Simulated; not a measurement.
Input of a run:

The input input.yaml:

```yaml
crystal:
  lattice:
    - [2.988, 0.0, 0.0]
    - [0.0, 2.988, 0.0]
    - [0.0, 0.0, 2.988]
  atoms:
    - { symbol: Pd, position: [0.5, 0.5, 0.5] }
    - { symbol: Cu, position: [0.0, 0.0, 0.0] }
hamiltonian:
  xc: pbesol
  pseudopotentials: { kind: paw_fr }
magnetization:
  noncollinear: true
  spin_orbit: true
kpoints:
  mp_grid: { grid: [9, 9, 9] }
  band_path:
    path:
      - [[0.0, 0.0, 0.0], [0.0, 0.5, 0.0], [0.5, 0.5, 0.0], [0.0, 0.0, 0.0], [0.5, 0.5, 0.5], [0.0, 0.5, 0.0]]
      - [[0.5, 0.5, 0.0], [0.5, 0.5, 0.5]]
    npoints: 14
scf:
  occupations: { method: fermi_dirac, width: 0.05 }
  n_extra_bands: 6
output:
  forces: true
  stress: true
  eigenvalues: true
  fatbands: false
  write_density: true
  write_potential: true
  elf: true
  volumetric_format: npy
```

Potentials or basis: built-in PAW.

Launch:

```bash
$ dft run input.yaml --threads 2 --pin off --max-ram 5632MiB --backend cpu --events-out ev --progress --plain --runs-dir out
```

Problem. What does it give for the pressure?

Solution. -4.5 GPa.

Problem. Estimate the band gap on the k mesh.

Solution. None (metal or under the smearing width).

Levels at the corners of the path, in eV from the Fermi level:
| point | band 32 | band 33 | band 34 | band 35 | band 36 | band 37 | band 38 | band 39 | band 40 | band 41 |
| --- | --- | --- | --- | --- | --- | --- | --- | --- | --- | --- |
| Γ | -1.08 | -0.22 | -0.22 | -0.22 | -0.22 | 0.06 | 0.06 | 8.52 | 8.52 | 9.03 |
| X | -1.90 | -1.56 | -1.56 | -1.00 | -1.00 | -0.59 | -0.59 | 1.10 | 1.10 | 14.55 |
| M | -0.29 | 0.02 | 0.02 | 0.09 | 0.09 | 0.69 | 0.69 | 0.86 | 0.86 | 6.73 |
| Γ | -1.08 | -0.22 | -0.22 | -0.22 | -0.22 | 0.06 | 0.06 | 8.52 | 8.52 | 9.03 |
| R | -1.20 | -0.20 | -0.20 | -0.20 | -0.20 | 6.31 | 6.31 | 7.57 | 7.57 | 8.04 |
| X | -1.90 | -1.56 | -1.56 | -1.00 | -1.00 | -0.59 | -0.59 | 1.10 | 1.10 | 14.55 |
| M | -0.29 | 0.02 | 0.02 | 0.09 | 0.09 | 0.69 | 0.69 | 0.86 | 0.86 | 6.73 |
| R | -1.20 | -0.20 | -0.20 | -0.20 | -0.20 | 6.31 | 6.31 | 7.57 | 7.57 | 8.04 |

Caveat: the PAW data sets come from PBE, with cores solved anew for the run's functional, which leaves a small shift of forces and pressure.

The PBEsol band structure with spin-orbit coupling behind this (2 atoms in its input) took 15 s (wall time) on 2 threads of Arm Neoverse V2, with a peak memory of 0.45 GiB. The host was shared with other jobs. The program was a development build.
